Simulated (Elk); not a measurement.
# Cu in Elk: a series of runs, part 2 of 2

Elk 11.2.3 (patched build). The steps go on from the part before.

## 3. Relaxation of the atoms, LDA (the (0 0 1) slab of Cu, cut from the database cell, not relaxed)

File elk.in:

```
tasks
  2

xctype
  3

rgkmax
  8.0

gmaxvr
  14.0

lmaxapw
  9

lmaxo
  8

nrmtscf
  1.5

nempty
  8

epspot
  1e-06

epsengy
  1e-05

maxscl
  120

stype
  3

swidth
  0.001837466

epsforce
  0.0005

maxatpstp
  30

tforce
  .true.

maxlatvstp
  8

sppath
  './'

avec
  4.78874867926 0.00000000000 0.00000000000
  -2.39437433962 4.14717800857 0.00000000000
  0.00000000000 0.00000000000 43.88915758554

atoms
  1
  'Cu.in'
  5
  0.3333333300 0.6666666600 0.3229259050   0.000 0.000 0.000
  0.6666666700 0.3333333400 0.4114629525   0.000 0.000 0.000
  0.3333333300 0.6666666600 0.5000000000   0.000 0.000 0.000
  0.6666666700 0.3333333400 0.5885370475   0.000 0.000 0.000
  0.3333333300 0.6666666600 0.6770740950   0.000 0.000 0.000

ngridk
  8 8 1
```

File Cu.in:

```
 'Cu'                                       : spsymb
 'copper'                                   : spname
  -29.0000                                  : spzn
   115837.2717                              : spmass
  0.371391E-06    2.1100    42.9740    500    : rminsp, rmt, rmaxsp, nrmt
  10                                        : nstsp
   1   0   1   2.00000  T                   : nsp, lsp, ksp, occsp, spcore
   2   0   1   2.00000  T
   2   1   1   2.00000  T
   2   1   2   4.00000  T
   3   0   1   2.00000  T
   3   1   1   2.00000  F
   3   1   2   4.00000  F
   3   2   2   4.00000  F
   3   2   3   6.00000  F
   4   0   1   1.00000  F
   1                                        : apword
    0.1500   0  F                           : apwe0, apwdm, apwve
   0                                        : nlx
   5                                        : nlorb
   0   2                                    : lorbl, lorbord
    0.1500   0  F                           : lorbe0, lorbdm, lorbve
    0.1500   1  F
   1   2                                    : lorbl, lorbord
    0.1500   0  F                           : lorbe0, lorbdm, lorbve
    0.1500   1  F
   2   2                                    : lorbl, lorbord
    0.1500   0  F                           : lorbe0, lorbdm, lorbve
    0.1500   1  F
   1   2                                    : lorbl, lorbord
    0.1500   0  F                           : lorbe0, lorbdm, lorbve
   -2.6152   0  T
   2   2                                    : lorbl, lorbord
    0.1500   0  F                           : lorbe0, lorbdm, lorbve
   -0.1918   0  T
```

Potentials or basis: APW+lo.

Run with:

```console
OMP_NUM_THREADS=8 elk
```

INFO.OUT:

```text
┌─────────────────────────┐
│ Elk code version 11.2.3 │
└─────────────────────────┘

All units are atomic (Hartree, Bohr, etc.)

┌───────────────────────────────────────────────────┐
│ Geometry optimisation run resuming from STATE.OUT │
└───────────────────────────────────────────────────┘

Lattice vectors :
   4.788748679       0.000000000       0.000000000
  -2.394374340       4.147178009       0.000000000
   0.000000000       0.000000000       43.88915759

Reciprocal lattice vectors :
   1.312072470      0.7575253937      -0.000000000
   0.000000000       1.515050787       0.000000000
   0.000000000      -0.000000000      0.1431603078

Unit cell volume      :    871.6295939
Brillouin zone volume :   0.2845821381

Muffin-tin inner radius fraction :   0.1000000000E-01

Nuclei treated as point charges

Species : 1 (Cu)
 parameters loaded from : Cu.in
 name : copper
 nuclear charge    :   -29.00000000
 electronic charge :    29.00000000
 atomic mass :    115837.2717
 muffin-tin radius :    2.110000000
 number of radial points in muffin-tin :    749
 inner part over the whole radius :   0.9969351717E-02
 number on inner part of muffin-tin    :    533
 approximate nuclear radius :   0.7406004541E-04
 number of mesh points to nuclear radius :    268
 atomic positions (lattice), magnetic fields (Cartesian) :
  1 :   0.00000000  0.00000000  0.00000000    0.00000000  0.00000000  0.00000000
  2 :   0.33333334  0.66666668  0.08589183    0.00000000  0.00000000  0.00000000
  3 :   0.00000000  0.00000000  0.17200840    0.00000000  0.00000000  0.00000000
  4 :   0.33333334  0.66666668  0.25812497    0.00000000  0.00000000  0.00000000
  5 :   0.00000000  0.00000000  0.34401680    0.00000000  0.00000000  0.00000000

Total number of atoms per unit cell :    5
Total muffin-tin volume :    196.7460308
 ratio of muffin-tin to unit cell volume :   0.2257220638

Spin treatment :
 spin-unpolarised

Number of Bravais lattice symmetries :   24
Number of crystal symmetries         :   12
Crystal has no inversion symmetry
Complex Hermitian eigensolver will be used

k-point grid :      8     8     1
k-point offset :    0.000000000       0.000000000       0.000000000
k-point set is reduced with full crystal symmetry group
Total number of k-points :       15

Muffin-tin radius times maximum |G+k| :    8.000000000
 using average radius
Maximum |G+k| for APW functions       :    3.791469194
Maximum (1/2)|G+k|²                   :    7.187619326
Maximum |G| for potential and density :    14.00000000
Constant for pseudocharge density :    7
 order of it for each species :   14
 order of it for pair densities of each species (exact exchange by exxq0 0: 16) :   13
Radial integration step length :    1

G-vector grid sizes :     24    24   196
Number of G-vectors :    40599

Maximum angular momentum used for
 APW functions            :    9
 outer part of muffin-tin :    8
 inner part of muffin-tin :    2

Total nuclear charge    :   -145.0000000
Total core charge       :    60.00000000
[... 61 lines left out ...]
 core                        :    60.00000000
 valence                     :    85.00000000
 interstitial                :    6.747527792
 muffin-tins (core leakage)
  species : 1 (Cu)
   atom 1                    :    27.60636708     (  0.8257380341E-03)
   atom 2                    :    27.67870143     (  0.8297970058E-03)
   atom 3                    :    27.68233518     (  0.8290467769E-03)
   atom 4                    :    27.67870143     (  0.8297970058E-03)
   atom 5                    :    27.60636708     (  0.8257380341E-03)
 total in muffin-tins        :    138.2524722
 total calculated charge     :    144.9954899
 total charge                :    145.0000000
 error                       :   0.4510058293E-02

┌─────────────────┐
│ Loop number : 2 │
└─────────────────┘

Energies :
 Fermi                       :     0.17338724807672E-01
 sum of occupied eigenvalues :     -4762.6229264591
 electron kinetic            :      8400.0672658666
 core electron kinetic       :      7474.0346222034
 Coulomb                     :     -16337.208851639
 Coulomb potential           :     -12732.695641687
 nuclear-nuclear             :      6701.1029905710
 electron-nuclear            :     -33365.608559014
 Madelung                    :     -9970.8610307956
 xc potential                :     -429.99455063881
 exchange                    :     -312.33842360306
 correlation                 :     -12.831187525779
 electron entropic           :    -0.78598291434241E-03
 total energy                :     -8262.3119828842
[... 10 lines left out ...]
 core                        :    60.00000000
 valence                     :    85.00000000
 interstitial                :    6.747316001
 muffin-tins (core leakage)
  species : 1 (Cu)
   atom 1                    :    27.60616607     (  0.8257358345E-03)
   atom 2                    :    27.67885580     (  0.8297979037E-03)
   atom 3                    :    27.68264025     (  0.8290476538E-03)
   atom 4                    :    27.67885580     (  0.8297979037E-03)
   atom 5                    :    27.60616607     (  0.8257358345E-03)
 total in muffin-tins        :    138.2526840
 total calculated charge     :    144.9954899
 total charge                :    145.0000000
 error                       :   0.4510055825E-02

RMS change in Kohn-Sham potential (target) :   0.3094978465E-02 (  0.1000000000E-05)
Absolute change in total energy (target)   :   0.5275066991E-02 (  0.1000000000E-04)

[... 15 loops left out; their totals and residuals stand in TOTENERGY.OUT and RMSDVS.OUT ...]

┌──────────────────┐
│ Loop number : 18 │
└──────────────────┘

Energies :
 Fermi                       :     0.17380498179676E-01
 sum of occupied eigenvalues :     -4762.6210169514
 electron kinetic            :      8400.0331793813
 core electron kinetic       :      7474.0276641756
 Coulomb                     :     -16337.214637123
 Coulomb potential           :     -12732.104260821
 nuclear-nuclear             :      6701.1029905710
 electron-nuclear            :     -33366.211493202
 Madelung                    :     -9971.1625067128
 xc potential                :     -430.54993551183
 exchange                    :     -312.33960407047
 correlation                 :     -12.831254805154
 electron entropic           :    -0.79742192024112E-03
 total energy                :     -8262.3531140395
[... 10 lines left out ...]
 core                        :    60.00000000
 valence                     :    85.00000000
 interstitial                :    6.745873933
 muffin-tins (core leakage)
  species : 1 (Cu)
   atom 1                    :    27.60652621     (  0.8257633448E-03)
   atom 2                    :    27.67908976     (  0.8298549069E-03)
   atom 3                    :    27.68289412     (  0.8291169258E-03)
   atom 4                    :    27.67908976     (  0.8298549069E-03)
   atom 5                    :    27.60652621     (  0.8257633448E-03)
 total in muffin-tins        :    138.2541261
 total calculated charge     :    144.9954899
 total charge                :    145.0000000
 error                       :   0.4510108271E-02

RMS change in Kohn-Sham potential (target) :   0.1273220960E-06 (  0.1000000000E-05)
Absolute change in total energy (target)   :   0.4137091310E-05 (  0.1000000000E-04)

Convergence targets achieved

┌──────────────────┐
│ Loop number : 19 │
└──────────────────┘

Energies :
 Fermi                       :     0.17380473786707E-01
 sum of occupied eigenvalues :     -4762.6210204909
 electron kinetic            :      8400.0331724658
 core electron kinetic       :      7474.0276621883
 Coulomb                     :     -16337.214636365
 Coulomb potential           :     -12732.104229715
 nuclear-nuclear             :      6701.1029905710
 electron-nuclear            :     -33366.211522800
 Madelung                    :     -9971.1625215075
 xc potential                :     -430.54996324178
 exchange                    :     -312.33960404067
 correlation                 :     -12.831254805746
 electron entropic           :    -0.79742195638161E-03
 total energy                :     -8262.3531201675
[... 10 lines left out ...]
 core                        :    60.00000000
 valence                     :    85.00000000
 interstitial                :    6.745873900
 muffin-tins (core leakage)
  species : 1 (Cu)
   atom 1                    :    27.60652615     (  0.8257633434E-03)
   atom 2                    :    27.67908980     (  0.8298549114E-03)
   atom 3                    :    27.68289420     (  0.8291169356E-03)
   atom 4                    :    27.67908980     (  0.8298549114E-03)
   atom 5                    :    27.60652615     (  0.8257633434E-03)
 total in muffin-tins        :    138.2541261
 total calculated charge     :    144.9954899
 total charge                :    145.0000000
 error                       :   0.4510108285E-02

┌──────────────────────────────┐
│ Self-consistent loop stopped │
└──────────────────────────────┘

Warning : core states of species 1 leak from the muffin-tin :   0.8298549114E-03

Wrote STATE.OUT

Forces :
 species :    1 (Cu)
  atom :    1
   Hellmann-Feynman          :     0.00000000    0.00000000    0.24356682
   IBS                       :    -0.00000000    0.00000000   -0.24312604
   total force               :    -0.00000000    0.00000000    0.00044077
   total magnitude           :     0.00044077
  atom :    2
   Hellmann-Feynman          :     0.00000000    0.00000000    0.06957819
   IBS                       :    -0.00000000   -0.00000000   -0.06931449
   total force               :    -0.00000000   -0.00000000    0.00026369
   total magnitude           :     0.00026369
  atom :    3
   Hellmann-Feynman          :     0.00000000    0.00000000   -0.00000000
   IBS                       :     0.00000000   -0.00000000    0.00000000
   total force               :     0.00000000    0.00000000   -0.00000000
   total magnitude           :     0.00000000
  atom :    4
   Hellmann-Feynman          :     0.00000000   -0.00000000   -0.06957819
   IBS                       :     0.00000000    0.00000000    0.06931449
   total force               :     0.00000000   -0.00000000   -0.00026369
   total magnitude           :     0.00026369
  atom :    5
   Hellmann-Feynman          :     0.00000000   -0.00000000   -0.24356682
   IBS                       :    -0.00000000    0.00000000    0.24312604
   total force               :    -0.00000000   -0.00000000   -0.00044077
   total magnitude           :     0.00044077
```

Wall time 19 min (8 threads of Arm Neoverse V2, shared host); peak memory 0.67 GiB.

What came out:

| Property | Result |
| --- | --- |
| Free energy | -224830.0821 eV |
| Energy gained by relaxing | 8.5 meV/atom |
| Ionic steps | 23 |
| Largest force after relaxing | 0.023 eV/Å |
| Band gap on the k mesh | none (metal or under the smearing width) |
| Density of states at the Fermi level | 2.59 states/eV per cell |

Forces on the atoms (eV/Å):
```
Cu   0.000  0.000  0.023
Cu   0.000  0.000  0.014
Cu   0.000  0.000  0.000
Cu   0.000  0.000 -0.014
Cu   0.000  0.000 -0.023
```

The path:
| step | energy change (eV) | largest force (eV/Å) |
| --- | --- | --- |
| 1 | 0.0000 | 0.3095 |
| 2 | -0.0003 | 0.3072 |
| 3 | -0.0019 | 0.2978 |
| 4 | -0.0040 | 0.2841 |
| 5 | -0.0070 | 0.2670 |
| 6 | -0.0099 | 0.2473 |
| 7 | -0.0132 | 0.2265 |
| 8 | -0.0165 | 0.2055 |
| 9 | -0.0194 | 0.1856 |
| 10 | -0.0227 | 0.1670 |
| 11 | -0.0258 | 0.1507 |
| 12 | -0.0289 | 0.1360 |
| 13 | -0.0313 | 0.1225 |
| 14 | -0.0339 | 0.1095 |
| 15 | -0.0355 | 0.0970 |
| 16 | -0.0372 | 0.0848 |
| 17 | -0.0385 | 0.0732 |
| 18 | -0.0396 | 0.0622 |
| 19 | -0.0404 | 0.0522 |
| 20 | -0.0411 | 0.0432 |
| 21 | -0.0418 | 0.0355 |
| 22 | -0.0422 | 0.0286 |
| 23 | -0.0424 | 0.0227 |

Final structure:
```
CELL_PARAMETERS angstrom
2.53410 0.00000 0.00000
-1.26705 2.19459 0.00000
0.00000 0.00000 23.22514
ATOMIC_POSITIONS crystal
Cu 0.33333 0.66667 0.32293
Cu 0.66667 0.33333 0.40882
Cu 0.33333 0.66667 0.49493
Cu 0.66667 0.33333 0.58105
Cu 0.33333 0.66667 0.66694
```

Levels at points of the mesh, in eV from the Fermi level:
| k point | band 40 | band 41 | band 42 | band 43 | band 44 | band 45 | band 46 | band 47 |
| --- | --- | --- | --- | --- | --- | --- | --- | --- |
| (0.00, 0.00, 0.00) | -1.86 | -1.72 | -1.72 | -1.68 | -1.68 | -0.97 | -0.21 | 4.49 |
| (0.50, 0.00, 0.00) | -1.47 | -0.04 | 0.04 | 0.74 | 1.35 | 1.58 | 4.92 | 5.27 |

Caveat: with lmaxo under 10 this program's forces and energies of distorted or low-symmetry cells aren't converged; some core charge leaks from the spheres.
